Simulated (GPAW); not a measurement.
The system is TaSe2.

```
CELL_PARAMETERS angstrom
3.50985 0.00000 0.00000
-1.75492 3.03962 0.00000
0.00000 0.00000 6.59960
ATOMIC_POSITIONS crystal
Ta 0.00000 0.00000 0.00000
Se 0.33333 0.66667 0.24661
Se 0.66667 0.33333 0.75339
```

The cell is a database's computed one.

Base run:

| Property | Result |
| --- | --- |
| Program | GPAW 26.7.0 |
| Functional | PBEsol |
| Potentials or basis | PAW data sets generated in the run's folder for this functional |
| Cutoff | 600 eV |
| Basis | pw |
| k mesh | 9 × 9 × 4 |
| Occupations | gaussian, width 0.05 eV |
| Spin | no spin polarisation |

Its results: pressure -2.5 GPa; largest force 0.056 eV/Å.

Problem. The run is repeated on the same cell with these changes: functional from PBEsol to BLYP; occupations from gaussian, width 0.05 eV to fermi-dirac, width 0.05 eV. What comes out?

Solution. Pressure 6.0 GPa; largest force 0.522 eV/Å.

Caveats: this functional lacks dispersion, which binds the layers, so the pressure and a relaxed spacing across them are unreliable.

Wall-clock times with 3 atoms in the input: PBEsol single point, 35 s; BLYP band structure, 93 s. They ran on one thread of Arm Neoverse V2. Each time covers all that its run computed. The hosts were shared with other jobs, which can slow a run.
